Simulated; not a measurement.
Crystal: LaSb.

```
CELL_PARAMETERS angstrom
0.00000 3.24500 3.24500
3.24500 0.00000 3.24500
3.24500 3.24500 0.00000
ATOMIC_POSITIONS crystal
La 0.00000 0.00000 0.00000
Sb 0.50000 0.50000 0.50000
```

```yaml
Program: an electronic-structure code
Task: single point
Functional: PBEsol
Potentials_or_basis: all-electron LAPW, scalar-relativistic
Cutoff: 163 eV (chosen from the basis error)
Basis_error_allowed: 0.001 eV/atom
k_mesh: 7 × 7 × 7
Occupations: fermi-dirac, width 0.05 eV
Spin: no spin polarisation
```

On this cell: pressure -0.9 GPa; largest force zero by symmetry; band gap on the k mesh none (metal or under the smearing width).

The same run follows on a disturbed copy (atoms moved at random, drawn with an rms of 0.05 Å):

```
La Sb
1.0
     0.00000    3.24500    3.24500
     3.24500    0.00000    3.24500
     3.24500    3.24500    0.00000
La Sb
1 1
Cartesian
  0.0264 0.0316 -0.0477
  3.2459 3.2326 3.2191
```

What changes?

The energy (extrapolated to zero smearing) moves by +2.7 meV/atom; pressure -0.9 GPa; largest force 0.195 eV/Å; band gap on the k mesh none (metal or under the smearing width).

Forces on the atoms (eV/Å):
```
La  -0.090 -0.155  0.077
Sb   0.090  0.155 -0.077
```

Stress tensor (GPa, compression positive):
```
-0.89 -0.03  0.01
-0.03 -0.82  0.02
 0.01  0.02 -0.90
```

Cost: of two timed runs behind this (PBEsol single point; inputs of 2 atoms), the shorter needed 3.8 s of wall time and the longer 42 s, on 2 threads of Arm Neoverse V2. Launch command: `dft run input.yaml --threads 2 --pin off --max-ram 6144MiB --backend cpu --events-out ev --progress --plain --runs-dir out`. The hosts were shared, and the program was a development build.
